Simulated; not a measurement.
# Charge transition levels of the C vacancy in SiC, term by term

Theory: DFT PBEsol, scalar-relativistic, plane waves, PAW. Settings: 420 eV cutoff, 2×2×2 k-mesh, Gaussian smearing of 0.01 eV, collinear spin in charge +1, -1 alone.

Host crystal, relaxed:

```
Si C
1.0
     3.07804    0.00000    0.00000
    -1.53902    2.66566    0.00000
     0.00000    0.00000   10.07570
Si C
4 4
Direct
  0.66667 0.33333 0.93783
  0.33333 0.66667 0.43783
  0.00000 0.00000 0.68790
  0.00000 0.00000 0.18790
  0.66667 0.33333 0.74982
  0.33333 0.66667 0.24982
  0.00000 0.00000 0.50045
  0.00000 0.00000 0.00045
```

The C vacancy was set at (0.667, 0.333, 0.750) of the host cell, in a supercell of 32 sites (331 Å³), relaxed at fixed cell in each charge q, from a start with the atoms near it displaced at random. The host's Kohn–Sham gap is 2.12 eV and its static dielectric constant 10.6 (mean). For each charge: the supercell's free energy over the neutral one with q electrons exchanged at the valence band top, F(q) − F(0) + qE_v; the image-charge term; and the term that aligns the potential far from the defect with the host's.

| q | F(q) − F(0) + qE_v (eV) | image charge (eV) | alignment (eV) |
| --- | --- | --- | --- |
| +1 | -0.835 | 0.250 | -0.377 |
| 0 | 0.000 | 0.000 | 0.000 |
| -1 | 1.535 | 0.250 | 0.269 |
| -2 | 3.232 | 1.000 | 0.404 |

Problem. Add the terms and find the levels between neighbouring charges, ε(q/q′) = [A(q′) − A(q)]/(q − q′), with and without the two corrections.

Solution. A(q): -0.962 eV for +1, 0.000 eV for 0, 2.055 eV for -1, 4.636 eV for -2.
```
  level corrected (eV over E_v) uncorrected (eV)
 (+1/0)                     0.96              0.83
 (0/-1)                     2.05              1.54
(-1/-2)                     2.58              1.70
```

As a check, a point charge in a simple cubic cell of this volume has q²αe²/(2εL) = 0.278 q² eV (e² = 14.40 eV Å, α = 2.837, L = 6.92 Å); the shape of the real cell and the anisotropy of ε can change it somewhat. The term grows as q², so it pushes donor levels down and acceptor levels up. The program doubts the alignment for q = -1, -2, so levels beside it are uncertain by about that term.

Problem. Which of these charges is lowest with the Fermi level at the valence band top, at mid-gap and at the conduction band bottom?

Solution. The line A(q) + qE_F that lies lowest gives the charge: +1 at E_F = 0.00 eV, 0 at E_F = 1.06 eV, -1 at E_F = 2.12 eV. (-1/-2) falls outside this Kohn–Sham gap, so the change of charge isn't reached within it; the real gap is usually wider and may hold a localised level, while a level that comes from a carrier in the host's bands only marks the band edge and moves with it. In charge +1, -1, -2 the cell has partly filled levels, from a carrier spread over the host's bands, a defect level that the small cell broadens into a band, or a degenerate defect level, so the levels beside it are doubtful. In charge -2 the extra carrier may sit in the host's bands, sampled away from their edge; a term of -0.47 eV would put the level beside it at that edge (it also undoes corrections that don't apply to a spread carrier) and isn't included above. Charges beyond those computed could lie lower near the band edges.

Problem. The neutral defect forms at 3.33 eV with atoms taken from and returned to the elements. What are the formation energies at those three Fermi levels, and what share of sites would hold the defect at 1200 K with E_F at mid-gap, if the host still stood at that temperature?

Solution. E_f = E_f(0) + A(q) + qE_F = 2.37, 3.33, 3.27 eV. In the dilute limit the share is exp(−E_f/k_BT) = exp(−3.333/0.1034) = 1.0×10⁻¹⁴, leaving out degeneracy and vibrational entropy. This is the C-rich limit; a poorer supply of C lowers E_f, in a binary host by up to its heat of formation per C atom. The small cell and the narrow Kohn–Sham gap leave errors of tenths of an eV or more, which change the share by orders of magnitude.

Cost: 5 runs of about 5.1 core-minutes in all, on Intel Xeon 6975P-C (Granite Rapids) (shared hosts).